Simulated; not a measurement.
**Several inputs for TlF**

Cell: a COD entry, whose atoms a relaxation with PBE at fixed cell left in place.

```
Tl F
1.0
     0.00000    2.74750    3.04000
     2.59000    0.00000    3.04000
     2.59000    2.74750    0.00000
Tl F
1 1
Direct
  0.00000 0.00000 0.00000
  0.50000 0.50000 0.50000
```

Atom numbers follow the list; atoms alike are taken as one site, whose name carries the number of the first.

Reference run. Method: Kohn–Sham DFT, PBE, plane waves and PAW, scalar-relativistic, 420 eV cutoff, Γ-centred 6×6×6 k-points, Fermi–Dirac smearing 0.02 eV.

It gives V_zz (10²¹ V/m²) Tl 14.69 (η 0.95), F -0.16 (η 0.25). Each of these runs changes the input as listed (caps on SCF iterations aside):

A. scf.lower_state_search: not typed → light; accuracy: not typed → medium; scf.eigensolver.kind: not typed → davidson; basis.precision: not typed → f64
B. hamiltonian.pseudopotentials: {kind: paw} → {kind: paw, source: dft}

**Question.** How does each run end, and how far do the gradients move?

**Answer.** 

```csv
run,Tl V_zz (η),F V_zz (η),"largest change of a gradient tensor, all atoms",note
A,14.69 (0.95),-0.16 (0.25),0.00,converged
B,14.59 (0.95),-0.16 (0.26),0.10,converged; another set of PAW files; cutoff taken 1050 eV
```

Run B moves them most, on Tl (V_zz from 14.69 to 14.59).

On the reference run: At this cell the principal stresses reach 8 GPa in size with PBE, which can matter for small gradients. Spin–orbit coupling is left out, which by the program's warning shifts gradients at and beside heavy atoms such as Tl by some per cent, and by up to a factor of two.

Timing: 3 timed runs behind this (inputs of 2 atoms) took 3.7 to 11 s of wall time each, on one thread of Arm Neoverse V1. Launch command: `dft run input.yaml --threads 1 --pin off --max-ram 3072MiB --backend cpu --events-out ev --progress --plain --runs-dir out`. The hosts were shared, so the times are rough. The program was a development build.
